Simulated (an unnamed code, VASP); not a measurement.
## V2N3: VASP beside the unnamed code

INCAR

```
SYSTEM = V2N3
ALGO = Normal
EDIFF = 1E-6
ENCUT = 520
GGA = PS
ISIF = 2
ISMEAR = 0
LASPH = .TRUE.
LCHARG = .FALSE.
LREAL = .FALSE.
LWAVE = .FALSE.
NBANDS = 28
NELM = 80
PREC = Accurate
SIGMA = 0.15
```

KPOINTS

```
k-points
0
G
  18 18 8
  0 0 0
```

The input POSCAR:

```
V2N3
1.0
    2.7797869938      0.0000000000      0.0000000000
   -1.3898934969      2.4073661537      0.0000000000
    0.0000000000      0.0000000000      6.1963538749
V N
2 3
Direct
    0.6666666667      0.3333333333      0.3021155180
    0.3333333333      0.6666666667      0.6978844820
    0.0000000000      0.0000000000      0.5060519462
    0.0000000000      0.0000000000      0.1134918577
    0.0000000000      0.0000000000      0.8986120347
```

Input for the unnamed code:

```yaml
crystal:
  lattice:
    - [2.7797869938, 0.0, 0.0]
    - [-1.3898934969, 2.4073661537, 0.0]
    - [0.0, 0.0, 6.1963538749]
  atoms:
    - { symbol: V, position: [0.6666666667, 0.3333333333, 0.302115518] }
    - { symbol: V, position: [0.3333333333, 0.6666666667, 0.697884482] }
    - { symbol: "N", position: [0.0, 0.0, 0.5060519462] }
    - { symbol: "N", position: [0.0, 0.0, 0.1134918577] }
    - { symbol: "N", position: [0.0, 0.0, 0.8986120347] }
basis:
  ecutwfc: 420
kpoints:
  mp_grid: { grid: [18, 18, 8] }
hamiltonian:
  xc: pbesol
scf:
  occupations: { method: gaussian, width: 0.15 }
output:
  forces: true
  stress: true
  eigenvalues: true
  write_density: true
  write_potential: true
  elf: true
  volumetric_format: npy
```

Change from the starting cell: all N atoms moved +0.037 Å, as atom 3 along Cartesian [0 0 1].

Alike in both runs: task single point; functional PBEsol; k mesh 18 × 18 × 8; occupations gaussian, width 0.15 eV; no spin polarisation.

```csv
,VASP,unnamed code
version,VASP 6.6.1,unnamed code
potentials or method,"VASP PAW PBE potentials, release 64 (V_sv, N)","scalar-relativistic, plane waves, PAW"
plane-wave cutoff (eV),520,420
valence electrons in the cell,41,41
```

```tsv
	VASP	unnamed code	unnamed code less VASP
gap on the k mesh at the Fermi level (eV)	none	none	-
pressure (GPa)	1.2	0.4	-0.76
largest component of the traceless stress (GPa)	0.15	0.29	+0.140
rms of the force components (eV/Å)	0.499	0.496	-0.0027
```

Atom by atom the forces differ by 0.025 eV/Å (rms over components). A gap of «none» marks a metal or a gap that the smearing closes.

Caveats: the PAW data sets were made with another functional, which shifts forces and pressure a little (VASP); the run has no spin polarisation.

How long it took:

- unnamed code: 33 s of wall time on 1 thread of a virtual AMD Turin (Zen 5), started by `dft run input.yaml --threads 1 --pin off --max-ram 2560MiB --backend cpu --events-out ev --progress --plain --runs-dir out`.

Each time is that of a single run on a shared host, so it is rough. A run may also have computed things that aren't shown. The unnamed code was a development build. These times show the scale of the cost.
